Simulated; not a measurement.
LuRu3B2

Method: HSE06, scalar-relativistic; no spin polarisation; PAW, 420 eV, Γ-centred 6×6×8 mesh, 0.05 eV Gaussian smearing; PAW files: the program's generated set soft_2.

```yaml
crystal:
  lattice:
    - [5.41055, 0.00000, 0.00000]
    - [-2.70528, 4.68568, 0.00000]
    - [0.00000, 0.00000, 3.01371]
  atoms:
    - { symbol: Lu, position: [0.00000, 0.00000, 0.00000] }
    - { symbol: B, position: [0.33333, 0.66667, 0.00000] }
    - { symbol: B, position: [0.66667, 0.33333, 0.00000] }
    - { symbol: Ru, position: [0.50000, 0.00000, 0.50000] }
    - { symbol: Ru, position: [0.50000, 0.50000, 0.50000] }
    - { symbol: Ru, position: [0.00000, 0.50000, 0.50000] }
```

The chain of runs began from a cell as deposited in COD, expanded in volume.

The volume is at zero pressure for this level.

The cell has space group P6/mmm (read at 0.01 Å). In it the stress is -0.07, -0.07, 0.07, 0.00, 0.00, 0.00 GPa, so the shape isn't fully relaxed, and the largest force component 0.000 eV/Å. Each change below starts from this cell, without further relaxation. Stress is in GPa, positive in compression, in the order xx, yy, zz, yz, xz, xy; energies are counted from the cell above and are free energies with the smearing's entropy, which match forces and stress in a metal.

Problem. One atom was moved along a Cartesian axis, and these forces appeared. Which atom, and about how far?
| atom | Fx (eV/Å) | Fy | Fz |
| --- | --- | --- | --- |
| Lu1 | 0.002 | -0.036 | 0.000 |
| B2 | 0.056 | 0.042 | 0.000 |
| B3 | 0.051 | 0.036 | 0.000 |
| Ru4 | 0.027 | 0.165 | 0.000 |
| Ru5 | 0.208 | -0.061 | 0.000 |
| Ru6 | -0.345 | -0.146 | 0.000 |

Solution. Atom 6 (Ru) is moved by 0.02 Å along x; the energy changes by 3.4 meV per cell.

Problem. What stress follows from an engineering strain of 2 % in xy, atoms carried along?

Solution. -0.03, 0.01, 0.24, 0.00, 0.00, -2.48 GPa; the energy changes by 12.0 meV per cell.
```
atom  Fx (eV/Å)      Fy     Fz
 Lu1      0.000   0.000  0.000
  B2     -0.193   0.006  0.000
  B3      0.193  -0.006  0.000
 Ru4      0.000   0.000  0.000
 Ru5      0.000   0.000  0.000
 Ru6      0.000   0.000  0.000
```
The change of the stress over the strain gives a clamped-atom stiffness of about 124 GPa for this component.

For elements this heavy, spin–orbit coupling would shift levels and gaps; it isn't included here. The cell is a metal with an odd number of electrons, and spin polarisation wasn't tried. Pressures of hybrids are less tightly converged. For a metal under a hybrid functional this mesh is coarse.

The restoring force on the displaced Ru isn't antiparallel to its displacement, because x is not a principal axis of that site. The components -0.345 and -0.146 eV/Å imply a stiff in-plane direction, towards the projected B neighbours, and a softer one towards the projected Lu positions. The short Ru–Ru contacts of the kagome net also lie closer to the stiff direction. The largest reaction, 0.208 eV/Å, falls on the Ru neighbour along x, well above that on either B. This suggests that direct 4d–4d bonding within the net contributes strongly to the stiffness, alongside Ru 4d–B 2p covalency.

Under shear, Lu and Ru stay force-free because they sit on inversion centres, which a homogeneous strain preserves. The two B atoms are instead exchanged by inversion and feel equal and opposite forces. Internal relaxation would therefore proceed through the boron sublattice alone and lower the shear stiffness below 124 GPa, by an amount these forces alone don't fix.

Run times: 3 timed runs behind this (HSE06 single point; inputs of 6 atoms) took 4.5 to 14 min of wall time each, on 4 threads of Arm Neoverse V1. Launch command: `dft run input.yaml --threads 4 --pin off --max-ram 8192MiB --backend cpu --events-out ev --progress --plain --runs-dir out`. The hosts were shared, and the program was a development build.
